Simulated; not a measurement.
What does the program print for the nuclei with this input?

The cell is a Materials Project structure (computed, not necessarily an observed phase).

```yaml
crystal:
  lattice:
    - [3.015186, -4.982277, 0.0]
    - [3.015186, 4.982277, 0.0]
    - [-0.026332, 0.0, 8.029685]
  atoms:
    - { symbol: K, position: [0.691955, 0.308045, 0.75] }
    - { symbol: K, position: [0.308045, 0.691955, 0.25] }
    - { symbol: K, position: [0.0, 0.0, 0.5] }
    - { symbol: K, position: [0.0, 0.0, 0.0] }
    - { symbol: S, position: [0.350717, 0.649283, 0.75] }
    - { symbol: S, position: [0.649283, 0.350717, 0.25] }
    - { symbol: O, position: [0.251451, 0.722592, 0.900983] }
    - { symbol: O, position: [0.748549, 0.277408, 0.099017] }
    - { symbol: O, position: [0.722592, 0.251451, 0.400983] }
    - { symbol: O, position: [0.277408, 0.748549, 0.599017] }
    - { symbol: O, position: [0.237271, 0.359025, 0.741] }
    - { symbol: O, position: [0.762729, 0.640975, 0.259] }
    - { symbol: O, position: [0.359025, 0.237271, 0.241] }
    - { symbol: O, position: [0.640975, 0.762729, 0.759] }
kpoints:
  mp_grid: { grid: [5, 5, 3] }
scf:
  occupations: { method: fermi_dirac, width: 0.02 }
hamiltonian:
  xc: pbe
  pseudopotentials: { kind: paw }
output:
  forces: true
  stress: true
  populations: true
  efg:
    quadrupole_moments_barn: { K: 0.0603, S: -0.0694, O: -0.02558 }
    contact_densities: true
```

```sh
dft run input.yaml --threads 1 --pin off --max-ram 2560MiB --backend cpu --events-out ev --progress --plain --runs-dir out
```

Of the output, the block on the nuclei alone is shown; the set-up, the SCF iterations, energies, forces and stress are cut. One atom of each set with nearly equal values is shown.

```
--- PAW observables at the nuclei: V_zz in 10²¹ V/m², potentials from the cell's mean, atoms counted from 1 ---
  atom   1  K  V_zz =    +1.135545   η = 0.2372   by run symmetry: allowed   C_q = +1.6557 MHz
            electrostatic potential = -2063.744401 V   contact ρ = 34766.459323 e/Å³
  atom   3  K  V_zz =    -0.734613   η = 0.8622   by run symmetry: allowed   C_q = -1.0711 MHz
            electrostatic potential = -2064.034437 V   contact ρ = 34766.612207 e/Å³
  atom   5  S  V_zz =    -0.535958   η = 0.9637   by run symmetry: allowed   C_q = +0.8994 MHz
            electrostatic potential = -1623.678423 V   contact ρ = 19755.162972 e/Å³
  atom   7  O  V_zz =   +13.280924   η = 0.0397   by run symmetry: allowed   C_q = -8.2145 MHz
            electrostatic potential = -619.125012 V   contact ρ = 2157.992044 e/Å³
  atom  11  O  V_zz =   +13.489627   η = 0.0642   by run symmetry: allowed   C_q = -8.3436 MHz
            electrostatic potential = -618.984328 V   contact ρ = 2157.751852 e/Å³
```

Hardware: 1 thread of Arm Neoverse V2 (aarch64; 8 cores open to the job, memory cap 2.5 GiB, no GPU), a shared host with a load of 0.6 a core. Wall time 27 s, CPU time 27 s, peak memory 0.6 GiB.

The largest force is 0.3 eV/Å, so the atoms aren't at the calculated equilibrium and relaxing them would move these values.
